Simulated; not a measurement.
input.yaml:

```yaml
crystal:
  lattice:
    - [5.0364237379, 0.0, 0.0]
    - [-2.518211869, 4.3616709012, 0.0]
    - [0.0, 0.0, 3.498265896]
  atoms:
    - { symbol: La, position: [0.0, 0.0, 0.0] }
    - { symbol: Hg, position: [0.3333333333, 0.6666666667, 0.5004952169] }
    - { symbol: Hg, position: [0.6666666667, 0.3333333333, 0.4995047831] }
basis:
  ecutwfc: 420
  ecutrho_ratio: 4
kpoints:
  mp_grid: { grid: [8, 8, 8] }
hamiltonian:
  xc: pbesol
scf:
  occupations: { method: gaussian, width: 0.05 }
output:
  forces: true
  stress: true
  eigenvalues: true
relax:
  f_tol: 0.01
  max_steps: 40
  cell: { stress_tol: 0.1, fix: [volume] }
```

Launched as:
```sh
dft run input.yaml --threads 4 --pin off --max-ram 4096MiB --backend cpu --events-out ev --progress --plain --runs-dir out
```

The chain of runs began from a cell as deposited in COD, expanded in volume.

Predict the main results.

Energy lowered by 0.2 meV/atom, pressure -1.2 GPa, gap on the mesh zero (metallic) (PBEsol, scalar-relativistic).

What the program printed, in part:

```
Pseudopotentials: kind: paw
Pseudopotential: La, paw, valence charge 11, recommended cutoff 420 eV (normal), La.paw
Pseudopotential: Hg, paw, valence charge 20, recommended cutoff 420 eV (normal), Hg.paw
Crystal: 3 atoms, lattice volume = 76.847 Å³
Basis set: ecut = 420 eV, 1529 PW (Γ), exchange–correlation on 72×72×48 points (8 copies of the dense FFT grid, shifted against one another)
Bands: 31, of which v1, the nominal top of the filled ones, is band 26 counted from 1 (25 counted from 0)
Symmetry: 12 space group operations
Space group: P-3m1 (ITA 164), of the structure as read, at distance tolerance 4.3e-5 Å
k-points: 65 of 512
Initial density: superposition of atomic densities (neutral atoms: chi_scale 0, normalization atom), corrected by the library's trained network
Initial wavefunctions: pseudopotential atomic-orbital guess
Functional: x = pbesol(κ = 0.804, μ = 0.12346), c = pbesol(β = 0.046)
```

SCF trace (energy estimate counted from the last row; the run made several SCF loops, for ionic steps, more bands or searches for a lower state, numbered loop.iteration):
| iteration | ΔE (eV) | density residual (eV) |
| --- | --- | --- |
| 1.1 | -0.010 | 4.58e-2 |
| 1.2 | -3.2e-03 | 1.61e-2 |
| 1.3 | 7.2e-04 | 7.81e-5 |
| 1.4 | 7.4e-04 | 1.99e-5 |
| 1.5 | 7.4e-04 | 1.01e-6 |
| 1.6 | 7.4e-04 | 4.39e-8 |
| 2.1 | -1.4e-04 | 6.21e-4 |
| 2.2 | -4.0e-05 | 1.98e-4 |
| 2.3 | 2.0e-06 | 1.54e-6 |
| 2.4 | 2.0e-06 | 1.17e-7 |
| 3.1 | 1.1e-05 | 1.50e-7 |
| 3.2 | 1.0e-06 | 6.28e-8 |
| 3.3 | 0.000 | 3.54e-9 |
| 3.4 | 0.000 | 8.16e-11 |

```
SCF converged after 4 iterations
Free energy (F): -33499.058308 eV
E sigma→0 (E₀):  -33499.056261 eV
Entropy (-TS):   -0.004093 eV (-1.364 meV/atom)
Fermi energy:    14.818095 eV
--- Per-component energies (eV) ---
  E_band       = -803.910708
  E_kinetic    = 1400.258803
  E_local      = -5974.572467  (includes V_loc(G=0)·N_el)
  E_nonlocal   = 245.420480
  E_hartree    = 2573.741177
  E_xc         = -578.384438
  E_vxc        = -673.532536  (∫ρ·V_xc dr)
  E_paw        = -24927.657060  (= ΣΔE_a)
  E_vpaw       = -948.969508  (= ΣTr[D̂ρ^β])
  E_aug_tail   = 0.001803  (compensation charges beyond the density's cutoff)
  E_ewald      = -6238.689325
  E_core_change = 0.826812  (= ΣΔE_core)
  E_smearing   = -0.004093  (= −TS)
--- Forces (eV/Å), atoms counted from 1 ---
  atom   1  La     0.00000000     0.00000000     0.00000000
  atom   2  Hg     0.00000000     0.00000000    -0.00078296
  atom   3  Hg     0.00000000     0.00000000     0.00078296
--- Stress (GPa, compression-positive) ---
       -1.190406       0.000000       0.000000
        0.000000      -1.190406       0.000000
        0.000000       0.000000      -1.090692
  P = ⅓ Tr σ = -1.1572 GPa (-11.572 kbar)
--- Relaxed structure (2 steps of the walk, 2 accepted, 1 SCFs on fresh bases) ---
  F+E_penalty+E_count = -33499.05830783 eV   max|allowed force component| = 7.830e-4 eV/Å   (the final SCF, on the basis selected at the relaxed cell)
  cell:  # Å, volume = 76.8472 Å³
    - [5.02434, 0.00000, 0.00000]
    - [-2.51217, 4.35121, 0.00000]
    - [0.00000, 0.00000, 3.51511]
  atoms:
    - { symbol: La, position: [0.00000, 0.00000, 0.00000] }
    - { symbol: Hg, position: [0.33333, 0.66667, 0.50016] }
    - { symbol: Hg, position: [0.66667, 0.33333, 0.49984] }
```

These numbers lack spin–orbit coupling.

Wall time of the runs with 3 atoms in the input: PBEsol fixed-volume relaxation, 12 s; PBEsol single point, 20 s. They ran on 4 threads (processor not recorded). This isn't a like-for-like benchmark. The program was a development build.
